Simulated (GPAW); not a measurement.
# SnO2 (Cassiterite) (P4_2/mnm) in GPAW: further runs

The runs below take SnO2 (Cassiterite) through single point, relaxation of cell and atoms, with PBE, BLYP, PBEint.

Everything below comes from runs of GPAW 26.7.0. Logs are shortened: lines on timing, memory, paths and dates and some standing lists are left out, and cuts for length are marked. The log counts tension as positive stress, the text compression.

## Step 1: Starting point

Symmetry: P4_2/mnm, No. 136, tetragonal system. Conventional cell: a = 4.738 Å, b = 4.738 Å, c = 3.187 Å, α = 90.00°, β = 90.00°, γ = 90.00°. Around Sn (site symmetry mmm) lie 6 O at 2.05 to 2.06 Å. O (site symmetry m2m) is surrounded by 3 Sn at 2.05 to 2.06 Å.

## Step 2: Single point, PBE

The input, run.py:

```python
from ase.dft.bandgap import bandgap
from ase.io import read, write
from ase.units import GPa
from gpaw import GPAW, PW

atoms = read('SnO2.cif')

calc = GPAW(mode=PW(500),
            xc='PBE',
            kpts={'size': (4, 4, 5), 'gamma': True},
            occupations={'name': 'fermi-dirac', 'width': 0.05},
            nbands=43,
            convergence={'density': 1e-05, 'energy': 1e-05},
            maxiter=80,
            txt='gpaw.txt')
atoms.calc = calc
energy = atoms.get_potential_energy()
forces = atoms.get_forces()
stress = atoms.get_stress()
calc.write('gs.gpw')
write('result.traj', atoms)
print(f'Energy: {energy:.6f} eV')
print('Forces (eV/A):')
print(forces.round(4))
print('Stress (GPa):', (stress / GPa).round(3))
print('Fermi level:', round(calc.get_fermi_level(), 4), 'eV')
print(f'Gap: {bandgap(calc)[0]:.4f} eV, direct: {bandgap(calc, direct=True)[0]:.4f} eV')
```

The input, SnO2.cif:

```cif
data_SnO2
_cell_length_a 4.73800000
_cell_length_b 4.73800000
_cell_length_c 3.18650000
_cell_angle_alpha 90.00000000
_cell_angle_beta 90.00000000
_cell_angle_gamma 90.00000000
_space_group_name_H-M_alt 'P4_2/mnm'
_space_group_name_Hall '-P 4n 2n'
_space_group_IT_number 136
loop_
_space_group_symop_operation_xyz
'x,y,z'
'-x,-y,-z'
'-y+1/2,x+1/2,z+1/2'
'y+1/2,-x+1/2,-z+1/2'
'-x,-y,z'
'x,y,-z'
'y+1/2,-x+1/2,z+1/2'
'-y+1/2,x+1/2,-z+1/2'
'x+1/2,-y+1/2,-z+1/2'
'-x+1/2,y+1/2,z+1/2'
'-y,-x,-z'
'y,x,z'
'-x+1/2,y+1/2,-z+1/2'
'x+1/2,-y+1/2,z+1/2'
'y,x,-z'
'-y,-x,z'
loop_
_atom_site_label
_atom_site_type_symbol
_atom_site_symmetry_multiplicity
_atom_site_Wyckoff_symbol
_atom_site_fract_x
_atom_site_fract_y
_atom_site_fract_z
_atom_site_occupancy
Sn1 Sn 2 a 0.5000000000 0.5000000000 0.5000000000 1
O1 O 4 f 0.8071000000 0.1929000000 0.5000000000 1
```

Potentials or basis: GPAW PAW data sets (gpaw-data 1.2.1), pw.

Launch:

```bash
$ OMP_NUM_THREADS=1 python run.py
```

gpaw.txt:

```text
__  _  _
 | _ |_)|_||  |
 |__||  | ||/\| - 26.7.0

Input parameters:
  mode=PW(ecut=500.0),
  convergence={'density': 1e-05, 'energy': 1e-05},
  kpts=MonkhorstPack(size=(4, 4, 5), gamma=True),
  maxiter=80,
  nbands=43,
  occupations=Occupations(name='fermi-dirac', width=0.05),
  xc=XC(name='PBE')

Diagonalizing LCAO Hamiltonian
Converting LCAO to pw mode
    .-----------.
   /|           |
  / |           |
 *  | O         |
 |  .---Sn-O----.
 | /       O   /
 |/   O       /
 Sn----------*

Atoms  # Å, Bohr magnetons
|   | symbol |        x |        y |        z |    initial magnetic moments |
|---|--------|----------|----------|----------|-----------------------------|
| 0 |     Sn | 2.369000 | 2.369000 | 1.593250 | ( 0.0000,  0.0000,  0.0000) |
| 1 |     Sn | 0.000000 | 0.000000 | 0.000000 | ( 0.0000,  0.0000,  0.0000) |
| 2 |      O | 3.824040 | 0.913960 | 1.593250 | ( 0.0000,  0.0000,  0.0000) |
| 3 |      O | 0.913960 | 3.824040 | 1.593250 | ( 0.0000,  0.0000,  0.0000) |
| 4 |      O | 1.455040 | 1.455040 | 0.000000 | ( 0.0000,  0.0000,  0.0000) |
| 5 |      O | 3.282960 | 3.282960 | 0.000000 | ( 0.0000,  0.0000,  0.0000) |

Unit cell  # Å
| periodic |        x |        y |        z |  lengths |    angles |
|----------|----------|----------|----------|----------|-----------|
|      yes | 4.738000 | 0.000000 | 0.000000 | 4.738000 | 90.000000 |
|      yes | 0.000000 | 4.738000 | 0.000000 | 4.738000 | 90.000000 |
|      yes | 0.000000 | 0.000000 | 3.186500 | 3.186500 | 90.000000 |

Number of symmetries: 8
Symmetry operations  # r_c * U_cc + t_c -> r_c
|   | kind |            matrix            |
|---|------|------------------------------|
| 0 |  E   |  1, 0, 0,  0, 1, 0,  0, 0, 1 |
| 1 |  σ   |  1, 0, 0,  0, 1, 0,  0, 0,-1 |
| 2 |  σ   |  0, 1, 0,  1, 0, 0,  0, 0, 1 |
| 3 |  C2  |  0, 1, 0,  1, 0, 0,  0, 0,-1 |
| 4 |  σ   |  0,-1, 0, -1, 0, 0,  0, 0, 1 |
| 5 |  C2  |  0,-1, 0, -1, 0, 0,  0, 0,-1 |
| 6 |  C2  | -1, 0, 0,  0,-1, 0,  0, 0, 1 |
| 7 |  i   | -1, 0, 0,  0,-1, 0,  0, 0,-1 |

BZ-sampling:
  Number of BZ points: 80
  Number of IBZ points: 21

  Monkhorst-Pack size: [4, 4, 5]
  Monkhorst-Pack shift: [0.125, 0.125, 0.0]

K-points  # in reciprocal-cell coordinates
|     |                                coordinates |     weight |
|-----|--------------------------------------------|------------|
|   0 | (  0.00000000,   0.00000000,   0.00000000) | 0.01250000 |
|   1 | (  0.00000000,   0.00000000,   0.20000000) | 0.02500000 |
|   2 | (  0.00000000,   0.00000000,   0.40000000) | 0.02500000 |
|   3 | (  0.25000000,  -0.25000000,   0.00000000) | 0.02500000 |
|   4 | (  0.25000000,  -0.25000000,   0.20000000) | 0.05000000 |
|   5 | (  0.25000000,  -0.25000000,   0.40000000) | 0.05000000 |
|   6 | (  0.25000000,   0.00000000,   0.00000000) | 0.05000000 |
|   7 | (  0.25000000,   0.00000000,   0.20000000) | 0.10000000 |
|   8 | (  0.25000000,   0.00000000,   0.40000000) | 0.10000000 |
|   9 | (  0.25000000,   0.25000000,   0.00000000) | 0.02500000 |
| ... |                                            |            |
|  20 | (  0.50000000,   0.50000000,   0.40000000) | 0.02500000 |

Plane wave coefficients: 1841
Cutoff: 500.0 eV

Spin-components: 1 (collinear spins)
Bands:           43
Projectors:      32
Spin-degeneracy: 2
Datatype:        complex128

Parallelization:
  kpt:    1
  domain: 1
  band:   1

Density:
  Valence electrons: 52.0
  Components: 1
  Grid points: [25 25 18]
  Charge: 0.0  # |e|

Potential:
  Grid points: [25 25 18]

species:
  Sn:
    name:    Tin
    Z:       50.0
    valence: 14
    core:    36
    charge:  0.0  # [|e|]
    compensation charges:
      type: gauss
      rc: 0.38  # [Å]
      lmax: 2
    cutoffs:
      filter: 2.23  # [Å]
      core: 2.35  # [Å]
    projectors
    | kind |    occ | energy [eV] | rcut [Å] |
    |------|--------|-------------|----------|
    |   5s |  2.000 |     -10.538 |    1.201 |
    |   5p |  2.000 |      -3.696 |    1.270 |
    |   4d | 10.000 |     -25.845 |    1.185 |
    |    s |        |      16.674 |    1.201 |
    |    p |        |      23.515 |    1.270 |
    |    d |        |       1.367 |    1.185 |

    Using partial waves for Sn as LCAO basis

  O:
    name:    Oxygen
    Z:       8.0
    valence: 6
    core:    2
    charge:  0.0  # [|e|]
    compensation charges:
      type: gauss
      rc: 0.21  # [Å]
      lmax: 2
    cutoffs:
      filter: 1.17  # [Å]
      core: 0.83  # [Å]
    projectors
    | kind |    occ | energy [eV] | rcut [Å] |
    |------|--------|-------------|----------|
    |   2s |  2.000 |     -23.961 |    0.688 |
    |   2p |  4.000 |      -9.029 |    0.598 |
    |    s |        |       3.251 |    0.688 |
    |    p |        |      18.182 |    0.598 |
    |    d |        |       0.000 |    0.619 |

    Using partial waves for O as LCAO basis

Reference energy: -344184.795819  # eV

eigensolver:
  PPCG
  Converge bands: occupied
  niter=2

density mixing:
  MSR1-Mixer
  Pratt-step length: 0.05
  Maximum mixing coefficient: 0.75
  Old densities: 10
  SVD Regularization: 0.005
  Good broyden scale: 1.0
  Trust region scale: 1.0
  Backstep threshold: 4.0
  History deletion threshold: 6.0
  Fourier metric: weight=20.0, sigma=0.015

occupation numbers:
  Fermi-Dirac:
    width: 0.0500  # eV

poisson solver:
  ecut: 4000.0  # eV

xc functional:
  name: PBE with 2 nearest neighbor stencil

convergence criteria:
- Maximum integral of absolute [dens]ity change: 1e-05 electrons / valence electron
- Maximum [total energy] change in last 3 cyles: 1e-05 eV / valence electron
- Maximum integral of absolute [eigenst]ate change: 4e-08 eV^2 / valence electron
maximum number of iterations: 80

SCF iterations
|iter     | |      energy | eigst |  dens |
|---------|-|-------------|-------|-------|
|iter:   1| |  -42.452036 | +0.28 |       |
|iter:   2| |  -41.091803 | -1.40 | -0.88 |
|iter:   3| |  -37.083543 | -0.83 | -0.93 |
|iter:   4| |  -37.039355 | -2.72 | -1.47 |
|iter:   5| |  -37.045210 | -3.35 | -1.80 |
|iter:   6| |  -37.045714 | -4.59 | -2.88 |
|iter:   7| |  -37.045739 | -5.19 | -3.24 |
|iter:   8| |  -37.045751c| -5.90 | -3.45 |
|iter:   9| |  -37.045752c| -7.60c| -4.40 |
|iter:  10| |  -37.045752c| -7.78c| -4.92 |
|iter:  11| |  -37.045752c| -8.30c| -5.47c|

Converged in 11 steps
Energy contributions relative to reference atoms: (reference = -344184.795819)

Energy contributions:
  Kinetic:          70.557918
  Coulomb:         -59.211017
  Zero:             -0.506146
  External:          0.000000
  Xc:              -47.886507
  Entropy:          -0.000000
  Spinorbit:         0.000000
  ----------------------------
  Free energy:     -37.045752
  Extrapolated:    -37.045752

dipole moment: (-15.484408, -15.484408, -28.333036)  # |e|*Ang

Fermi level: 6.721
Eigenvalues  # (at kpt = [0.000, 0.000, 0.000])
| band index |      eig [eV] | occ [0-2] |
|------------|---------------|-----------|
|          0 |       -15.032 |     2.000 |
|        ... |               |           |
|         18 |         2.993 |     2.000 |
|         19 |         4.040 |     2.000 |
|         20 |         4.163 |     2.000 |
|         21 |         4.883 |     2.000 |
|         22 |         4.884 |     2.000 |
|         23 |         5.304 |     2.000 |
[... 8 lines left out ...]
|         32 |        18.217 |     0.000 |
|         33 |        18.218 |     0.000 |
|        ... |               |           |
|         42 |        26.046 |     0.000 |

Gap: 1.283 eV
Transition (v -> c):
  (s=0, k=0, n=25, [0.00, 0.00, 0.00]) -> (s=0, k=0, n=26, [0.00, 0.00, 0.00])
No difference between direct/indirect transitions

Forces  # eV/Ang
|        x |        y |       z |
|----------|----------|---------|
|  0.00000 |  0.00000 | 0.00000 |  # Sn   0
|  0.00000 |  0.00000 | 0.00000 |  # Sn   1
| -0.19440 |  0.19440 | 0.00000 |  # O    2
|  0.19440 | -0.19440 | 0.00000 |  # O    3
| -0.12254 | -0.12254 | 0.00000 |  # O    4
|  0.12254 |  0.12254 | 0.00000 |  # O    5

Stress tensor  # eV/Ang^3
|         x |         y |        z |
|-----------|-----------|----------|
|  0.069042 | -0.000018 | 0.000000 |
| -0.000018 |  0.069042 | 0.000000 |
|  0.000000 |  0.000000 | 0.050383 |

# Writing to gs.gpw (mode='')
```

Run time: 13 s. Hardware: 1 thread of AMD EPYC 9R45 (Zen 5), shared host; peak memory 0.19 GiB.

These settings aren't checked as converged: the numbers below hold their error.

What came out:

| Item | Value |
| --- | --- |
| Free energy | -37.0458 eV |
| Pressure | -10.1 GPa |
| Largest force | 0.275 eV/Å |
| Band gap on the k mesh | 1.28 eV, direct |

Caveat: the k mesh is coarse; the cutoff is short for stress and forces, so pressures can be off by a GPa or more; spin-orbit coupling is left out, which moves the levels of the heavy elements.

## Step 3: Relaxation of cell and atoms, BLYP

The input, run.py:

```python
from ase.filters import FrechetCellFilter
from ase.io import read, write
from ase.optimize import BFGS
from gpaw import GPAW, PW, setup_paths

setup_paths.insert(0, '.')

atoms = read('SnO2.cif')

calc = GPAW(mode=PW(800),
            xc='BLYP',
            kpts={'size': (4, 4, 5), 'gamma': True},
            occupations={'name': 'fermi-dirac', 'width': 0.05},
            nbands=43,
            convergence={'density': 1e-06, 'energy': 1e-06, 'eigenstates': 1e-10},
            eigensolver='davidson',
            maxiter=150,
            txt='gpaw.txt')
atoms.calc = calc
opt = BFGS(FrechetCellFilter(atoms), trajectory='relax.traj', logfile='-')
done = opt.run(fmax=0.05, steps=40)
calc.write('gs.gpw')
write('result.traj', atoms)
print('Converged:', done)
print('Cell:', atoms.cell.cellpar().round(4))
print('Volume:', round(atoms.get_volume(), 4))
print(atoms.get_scaled_positions().round(5))
```

The input, SnO2.cif:

```cif
data_SnO2
_cell_length_a 4.73800000
_cell_length_b 4.73800000
_cell_length_c 3.18650000
_cell_angle_alpha 90.00000000
_cell_angle_beta 90.00000000
_cell_angle_gamma 90.00000000
_space_group_name_H-M_alt 'P1'
_space_group_name_Hall 'P 1'
_space_group_IT_number 1
loop_
_space_group_symop_operation_xyz
'x,y,z'
loop_
_atom_site_label
_atom_site_type_symbol
_atom_site_symmetry_multiplicity
_atom_site_Wyckoff_symbol
_atom_site_fract_x
_atom_site_fract_y
_atom_site_fract_z
_atom_site_occupancy
Sn1 Sn 1 a 0.5000000000 0.5000000000 0.5000000000 1
Sn2 Sn 1 a 0.0000000000 0.0000000000 0.0000000000 1
O1 O 1 a 0.8071000000 0.1929000000 0.5000000000 1
O2 O 1 a 0.6929000000 0.6929000000 0.0000000000 1
O3 O 1 a 0.1929000000 0.8071000000 0.5000000000 1
O4 O 1 a 0.3071000000 0.3071000000 0.0000000000 1
```

Potentials or basis: PAW data sets generated in the run's folder for this functional, pw.

Launch:

```bash
$ gpaw-setup -f BLYP O Sn
$ OMP_NUM_THREADS=1 python run.py
```

Wall time 2.9 min (1 thread of AMD EPYC 9R45 (Zen 5), shared host); peak memory 0.35 GiB.

It converged, with:

```
Free energy                            : -36.3499 eV
Relaxed volume                         : 12.77 Å³/atom
Relaxed cell                           : a = 4.847 Å, b = 4.847 Å, c = 3.261 Å, α = 90.00°, β = 90.00°, γ = 90.00°
Space group after relaxing (to 0.05 Å) : P4_2/mnm (No. 136)
Energy gained by relaxing              : 36.8 meV/atom
Ionic steps                            : 9
Pressure after relaxing                : 0.3 GPa
Largest force after relaxing           : 0.031 eV/Å
Band gap on the k mesh                 : 0.57 eV, direct
```

Forces on the atoms (eV/Å):
```
Sn   0.000  0.000  0.000
Sn   0.000  0.000  0.000
O   -0.022  0.022  0.000
O    0.022  0.022  0.000
O    0.022 -0.022  0.000
O   -0.022 -0.022  0.000
```

Stress tensor (GPa, compression positive):
```
 0.61  0.00  0.00
 0.00  0.61  0.00
 0.00  0.00 -0.35
```

Step by step:
```csv
step,energy change (eV),largest force (eV/Å),pressure (GPa),volume (Å³)
1,0.0000,0.2979,14.03,71.53
2,-0.0488,0.1666,12.15,72.07
3,-0.1941,0.3161,2.81,75.27
4,-0.2063,0.2954,1.16,75.98
5,-0.2165,0.1655,-0.22,76.67
6,-0.2196,0.0452,-0.32,76.80
7,-0.2201,0.0079,-0.07,76.72
8,-0.2202,0.0188,0.07,76.67
9,-0.2205,0.0306,0.29,76.60
```

Final structure:
```xyz
6
Lattice="4.8466 0.0000 0.0000 0.0000 4.8466 0.0000 0.0000 0.0000 3.2611" Properties=species:S:1:pos:R:3 pbc="T T T"
Sn    2.4233    2.4233    1.6305
Sn    0.0000    0.0000    0.0000
O     3.9112    0.9354    1.6305
O     3.3587    3.3587    0.0000
O     0.9354    3.9112    1.6305
O     1.4879    1.4879    0.0000
```

Levels at points of the mesh, in eV from the valence-band top:
```csv
k point,band 23,band 24,band 25,band 26,band 27,band 28,band 29,band 30
"(0.00, 0.00, 0.00)",-1.22,-0.71,-0.71,0.00,0.57,5.53,6.13,6.13
"(0.50, 0.00, 0.00)",-1.17,-1.17,-0.58,-0.58,3.75,3.75,6.82,6.82
"(0.50, 0.50, 0.00)",-1.29,-1.29,-0.81,-0.81,4.11,4.11,7.15,7.15
```

Caveat: the k mesh is coarse; the real-space grid changes only in steps as the cell moves; spin-orbit coupling is left out, which moves the levels of the heavy elements. As with any semilocal functional, this BLYP gap is likely too small.

(Continued in part 2 of 2.)
